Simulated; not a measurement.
Density of states of YCu$_{2}$ (Imma, a = 4.304 Å, b = 6.857 Å, c = 7.341 Å, α = 90.00°, β = 90.00°, γ = 90.00°), in states per eV and primitive cell, averaged over bins of 0.5 eV. Level of theory: DFT PBE, scalar-relativistic, plane waves, PAW.

Plane waves to 420 eV, a k mesh through Γ of 10×10×10 on the computed 6-atom cell and Gaussian smearing (0.10 eV); no spin polarisation.

The cell is relaxed at this level. The states (both spins) are summed by tetrahedra on a 15×15×15 mesh at the self-consistent density. Energies are bin centres; the table starts no lower than −8 eV and ends at 6 eV, or lower where the solved bands end.

It is a metal at this level.

| E − E_F (eV) | total | Cu 3d | Y 4d | Cu 4s | Y 5s |
| --- | --- | --- | --- | --- | --- |
| -7.10 | 0.22 | 0.00 | 0.00 | 0.14 | 0.08 |
| -6.60 | 0.53 | 0.01 | 0.01 | 0.33 | 0.17 |
| -6.10 | 0.87 | 0.02 | 0.03 | 0.54 | 0.23 |
| -5.60 | 1.05 | 0.06 | 0.08 | 0.66 | 0.21 |
| -5.10 | 1.71 | 0.22 | 0.23 | 0.96 | 0.24 |
| -4.60 | 3.20 | 0.90 | 0.73 | 1.35 | 0.15 |
| -4.10 | 5.36 | 3.62 | 0.79 | 0.68 | 0.23 |
| -3.60 | 25.11 | 23.08 | 1.11 | 0.47 | 0.31 |
| -3.10 | 20.15 | 18.69 | 0.65 | 0.27 | 0.35 |
| -2.60 | 20.63 | 19.37 | 0.60 | 0.31 | 0.21 |
| -2.10 | 10.54 | 9.01 | 0.63 | 0.69 | 0.13 |
| -1.60 | 2.98 | 1.51 | 0.67 | 0.54 | 0.17 |
| -1.10 | 2.48 | 0.66 | 0.91 | 0.45 | 0.29 |
| -0.60 | 2.35 | 0.36 | 1.05 | 0.28 | 0.37 |
| -0.10 | 3.92 | 0.35 | 2.23 | 0.25 | 0.40 |
| 0.40 | 4.79 | 0.34 | 2.86 | 0.28 | 0.15 |
| 0.90 | 5.67 | 0.42 | 3.85 | 0.23 | 0.12 |
| 1.40 | 3.55 | 0.28 | 2.58 | 0.13 | 0.07 |
| 1.90 | 2.14 | 0.16 | 1.60 | 0.07 | 0.06 |
| 2.40 | 2.69 | 0.17 | 2.09 | 0.05 | 0.09 |
| 2.90 | 2.56 | 0.13 | 1.98 | 0.06 | 0.11 |
| 3.40 | 4.15 | 0.14 | 3.22 | 0.10 | 0.30 |
| 3.90 | 4.91 | 0.12 | 3.86 | 0.22 | 0.18 |

The columns after the total are the main Löwdin projections on the occupied valence shells of the potentials; 1 other is left out. The rest of the total lies in those, in shells that are empty in the free atom, which aren't projected, and between the atoms.

Timing: 3 timed runs behind this took 5.4 s to 4.3 min of wall time each, on one thread (processor not recorded). For example: PBE single point, 4.3 min. The program was a development build.
